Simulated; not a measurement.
The system is AlN.

```
CELL_PARAMETERS angstrom
3.11300 0.00000 0.00000
-1.55650 2.69594 0.00000
0.00000 0.00000 4.98100
ATOMIC_POSITIONS crystal
Al 0.66667 0.33333 0.50000
Al 0.33333 0.66667 0.00000
N 0.66667 0.33333 0.88000
N 0.33333 0.66667 0.38000
```

Base run:

| Quantity | Value |
| --- | --- |
| Program | unnamed code |
| Functional | r2SCAN |
| Potentials or basis | all-electron LAPW, scalar-relativistic |
| Cutoff | 346 eV (chosen from the basis error) |
| Basis error allowed | 0.002 eV/atom |
| k mesh | 10 × 10 × 6 |
| Occupations | fermi-dirac, width 0.05 eV |
| Spin | no spin polarisation |

Its results: band gap on the k mesh 4.89 eV, direct; pressure -0.9 GPa; largest force 0.123 eV/Å.

Task: The run is repeated on the same cell with these changes: functional from r2SCAN to LDA. What comes out?

Result: Band gap on the k mesh 4.24 eV, direct; pressure -4.6 GPa; largest force 0.117 eV/Å.

r2SCAN gives the wider gap, since meta-GGAs in the generalised Kohn-Sham scheme recover part of the derivative discontinuity.

Wall times with 4 atoms in the input: LDA band structure, 15 s; r2SCAN band structure, 16 s. They ran on 2 threads of AMD EPYC 7B13 (Zen 3). The times give a sense of scale, and aren't a controlled comparison. The hosts were shared, so the times are rough. The program was a development build.
